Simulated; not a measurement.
Relaxing BaGaGeH

Theory: DFT PBEsol, scalar-relativistic, plane waves, PAW.

The start is a database structure of BaGaGeH, space group P3m1 (No. 156).

Input of the last, converged step (default PAW datasets):

```yaml
crystal:
  lattice:
    - [4.3059349322, 0.0, 0.0]
    - [-2.1529674661, 3.7290490384, 0.0]
    - [0.0, 0.0, 5.0973781698]
  atoms:
    - { symbol: Ba, position: [0.3333333333, 0.6666666667, -0.0004889223] }
    - { symbol: Ga, position: [0.0, 0.0, 0.5470137284] }
    - { symbol: Ge, position: [0.6666666667, 0.3333333333, 0.4462887793] }
    - { symbol: H, position: [0.0, 0.0, 0.8870864146] }
basis:
  ecutwfc: 420
kpoints:
  mp_grid: { grid: [12, 12, 8] }
hamiltonian:
  xc: pbesol
scf:
  occupations: { method: gaussian, width: 0.01 }
output:
  forces: true
  stress: true
  eigenvalues: true
relax:
  adjacent_minimum: "off"
  f_tol: 0.01
  max_steps: 80
  cell: { stress_tol: 0.05 }
```

Launched as:

```bash
dft run input.yaml --threads 1 --pin off --max-ram 2560MiB --backend cpu --events-out ev --progress --plain --runs-dir out
```

It took 72 s on 1 thread of Arm Neoverse V1 (shared host), peak memory 0.51 GiB.

The program printed at the end:

```
SCF converged after 5 iterations
Free energy (F): -13877.175553 eV
Harris-Foulkes:  -13877.175553 eV  (|F-HF|=5.46e-12)
Internal energy: -13877.175553 eV  (E = F + TS)
E sigma→0 (E₀):  -13877.175553 eV
Fermi energy:    9.029720 eV
--- Per-component energies (eV) ---
  E_band       = -214.788712
  E_kinetic    = 411.200753
  E_local      = -5051.208226  (includes V_loc(G=0)·N_el)
  E_nonlocal   = 904.205095
  E_hartree    = 2276.456318
  E_xc         = -320.757181
  E_vxc        = -272.055951  (∫ρ·V_xc dr)
  E_paw        = -9068.179368  (= ΣΔE_a)
  E_vpaw       = -759.842160  (= ΣTr[D̂ρ^β])
  E_aug_tail   = -0.000935  (compensation charges beyond the density's cutoff)
  E_ewald      = -3030.824356
  E_core_change = 1.932347  (= ΣΔE_core)
  E_smearing   =  0.000000  (= −TS)
  E_closure    = 0.000000  (closes the sum)
  Σ components = -13877.175553   (vs F -13877.175553, Δ=0.00e0)
--- Forces (eV/Å), atoms counted from 1 ---
  atom   1  Ba     0.00000000     0.00000000     0.00075118
  atom   2  Ga     0.00000000     0.00000000    -0.00567072
  atom   3  Ge     0.00000000     0.00000000     0.00491964
  atom   4  H      0.00000000     0.00000000     0.00000023
  max |Σ_I F_I| component: 3.31e-7 eV/Å
--- Stress (GPa, compression-positive) ---
       -0.019411       0.000000       0.000000
        0.000000      -0.019411       0.000000
        0.000000       0.000000      -0.007923
  P = ⅓ Tr σ = -0.0156 GPa (-0.156 kbar)
--- Relaxed structure (1 steps of the walk, 1 accepted, 1 SCFs on fresh bases) ---
  F+E_penalty+E_count = -13877.17555345 eV   max|allowed force component| = 5.671e-3 eV/Å   (the final SCF, on the basis selected at the relaxed cell)
  cell:  # Å, volume = 81.8488 Å³
    - [4.305935, 0.0, 0.0]
    - [-2.152967, 3.729049, 0.0]
    - [0.0, 0.0, 5.097378]
  atoms:
    - { symbol: Ba, position: [0.333333, 0.666667, -0.000489] }
    - { symbol: Ga, position: [0.0, 0.0, 0.547014] }
    - { symbol: Ge, position: [0.666667, 0.333333, 0.446289] }
    - { symbol: H, position: [0.0, 0.0, 0.887086] }
```

Total energies depend on the potentials used, so only differences within one code and one set of settings carry meaning.

The result has space group P3m1 (No. 156). Ba is coordinated by 3 H at 2.55 Å; around Ga lie 1 H at 1.73 Å; around Ge lie 3 Ga at 2.54 Å; H has 1 Ga at 1.73 Å.

Against the elements it lies at -0.565 eV/atom. The zero of energy is the elements' standard structures at the same level (H₂ as a molecule); no fitted shifts are applied.

Symmetry constrained the relaxation, so the result can be a saddle point.